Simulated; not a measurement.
## Symmetry broken, then relaxed in KBH4

These are results of an electronic-structure code, DFT PBE+D3(BJ), scalar-relativistic, plane waves, PAW, not measurements. Settings: plane waves to 420 eV, k-mesh 6×6×6 (Γ-centred), Gaussian smearing 0.05 eV. No spin polarisation. Energies are free energies at this smearing, counted from the undisturbed cell; pressure is positive in compression.

Reference structure (relaxed at this level; it needn't be the usual structure):

```
K B H
1.0
     0.00000    3.28378    3.28378
     3.28378    0.00000    3.28378
     3.28378    3.28378    0.00000
K B H
1 1 4
Direct
  0.00000 0.00000 0.00000
  0.50000 0.50000 0.50000
  0.60784 0.60784 0.60784
  0.17647 0.60784 0.60784
  0.60784 0.60784 0.17647
  0.60784 0.17647 0.60784
```

The atoms are displaced (Å, in the unstrained cell):

```
atom ux uy uz
  K1   0.007  -0.013   0.016
  B2  -0.014   0.011  -0.001
  H3  -0.017   0.005   0.002
  H4   0.005  -0.005   0.002
  H5   0.002  -0.011  -0.012
  H6   0.017   0.013  -0.007
```

The cell is strained by (-0.0305, -0.0196, 0.0501, 0.0215, 0.0678, -0.0104) (xx, yy, zz, yz, xz, xy; engineering shear). Cell and atoms are then relaxed.

Q: Does the relaxation return to the undisturbed structure?

A: Yes (up to a choice of domain or origin): same space group and volume, and an energy 0.0 meV/atom from it. The disturbance itself cost 13.9 meV/atom. The final space group reads F-43m (tolerance 0.05 Å) and the volume changes by -0.18 %.

Final structure:

```
CELL_PARAMETERS angstrom
0.00621 3.28552 3.28812
3.28823 0.00152 3.29256
3.27713 3.27922 0.01186
ATOMIC_POSITIONS crystal
K 0.00057 0.99949 0.00017
B 0.49989 0.50011 0.49996
H 0.60770 0.60765 0.60772
H 0.17597 0.60813 0.60858
H 0.60824 0.60784 0.17516
H 0.60763 0.17678 0.60841
```

The relaxation, step by step (energy from the first step; small jumps at an unchanged geometry come where the plane waves are selected anew for the new cell):

| step | ΔE (meV/atom) | largest force component (eV/Å) | pressure (GPa) |
| --- | --- | --- | --- |
| 1 | 0.0 | 0.690 | 0.28 |
| 2 | -11.5 | 0.336 | -0.18 |
| 3 | -13.5 | 0.022 | 0.11 |
| 4 | -13.5 | 0.053 | -0.29 |
| 5 | -13.6 | 0.003 | 0.01 |
| 6 | -13.6 | 0.008 | -0.01 |
| 7 | -13.9 | 0.008 | 0.00 |

Frames along the relaxation (Å, eV/Å):

```xyz
6
Lattice="0.094 3.255 3.484 3.295 0.018 3.559 3.167 3.202 0.147" Properties=species:S:1:pos:R:3:forces:R:3 pbc="T T T" step=1
K     0.008   -0.013    0.017   -0.033    0.004   -0.004
B     3.265    3.248    3.594    0.688    0.495   -0.312
H     3.968    3.941    4.372   -0.210   -0.168   -0.520
H     3.949    2.527    2.870    0.178    0.119    0.096
H     2.620    2.543    4.294   -0.690   -0.433    0.410
H     2.580    3.940    2.828    0.066   -0.016    0.330
6
Lattice="0.061 3.292 3.397 3.324 0.016 3.441 3.237 3.250 0.101" Properties=species:S:1:pos:R:3:forces:R:3 pbc="T T T" step=2
K    -0.011    0.002    0.010    0.017   -0.010   -0.007
B     3.305    3.268    3.469    0.299    0.336   -0.113
H     4.011    3.983    4.195   -0.125   -0.121   -0.085
H     4.036    2.574    2.764   -0.077    0.015    0.031
H     2.592    2.572    4.160   -0.137   -0.149    0.139
H     2.620    3.995    2.748    0.024   -0.071    0.036
6
Lattice="0.022 3.289 3.311 3.300 0.008 3.324 3.267 3.270 0.039" Properties=species:S:1:pos:R:3:forces:R:3 pbc="T T T" step=3
K    -0.001    0.000    0.002    0.001   -0.003   -0.002
B     3.295    3.283    3.337   -0.014   -0.001    0.004
H     3.997    3.988    4.052    0.022    0.020    0.017
H     4.007    2.578    2.631    0.021   -0.019   -0.020
H     2.582    2.575    4.038   -0.012   -0.014    0.018
H     2.595    3.994    2.626   -0.018    0.017   -0.017
6
Lattice="0.009 3.284 3.295 3.289 0.003 3.302 3.275 3.276 0.017" Properties=species:S:1:pos:R:3:forces:R:3 pbc="T T T" step=4
K     0.000    0.000    0.000    0.000   -0.001    0.000
B     3.286    3.281    3.307   -0.001    0.001    0.001
H     3.996    3.991    4.021   -0.050   -0.051   -0.051
H     3.999    2.571    2.597   -0.052    0.051    0.051
H     2.573    2.570    4.015    0.053    0.052   -0.051
H     2.579    3.994    2.594    0.049   -0.052    0.051
6
Lattice="0.016 3.288 3.302 3.297 0.006 3.312 3.271 3.274 0.029" Properties=species:S:1:pos:R:3:forces:R:3 pbc="T T T" step=5
K    -0.001   -0.001    0.001    0.000    0.000   -0.001
B     3.292    3.283    3.321   -0.003   -0.002    0.001
H     3.997    3.990    4.035    0.003    0.002    0.002
H     4.004    2.577    2.615   -0.001   -0.001   -0.002
H     2.579    2.575    4.025    0.003    0.001    0.001
H     2.589    3.995    2.611   -0.002   -0.001   -0.001
6
Lattice="0.006 3.286 3.288 3.288 0.002 3.293 3.277 3.279 0.012" Properties=species:S:1:pos:R:3:forces:R:3 pbc="T T T" step=6
K    -0.001    0.002    0.000    0.002   -0.005    0.000
B     3.286    3.283    3.296   -0.007   -0.008    0.003
H     3.993    3.990    4.006    0.000    0.002   -0.001
H     3.995    2.575    2.588   -0.001    0.003    0.001
H     2.577    2.574    4.003    0.005    0.008   -0.005
H     2.579    3.992    2.587    0.002    0.000    0.002
6
Lattice="0.006 3.286 3.288 3.288 0.002 3.293 3.277 3.279 0.012" Properties=species:S:1:pos:R:3:forces:R:3 pbc="T T T" step=7
K    -0.001    0.002    0.000    0.002   -0.005    0.000
B     3.286    3.283    3.296   -0.007   -0.007    0.003
H     3.993    3.990    4.006   -0.001    0.001   -0.002
H     3.995    2.575    2.588   -0.002    0.004    0.001
H     2.577    2.574    4.003    0.006    0.008   -0.005
H     2.579    3.992    2.587    0.002   -0.001    0.003
```

Cost: 3 runs of about 0.77 core-minutes in all, on Intel Xeon 6975P-C (Granite Rapids) (shared hosts).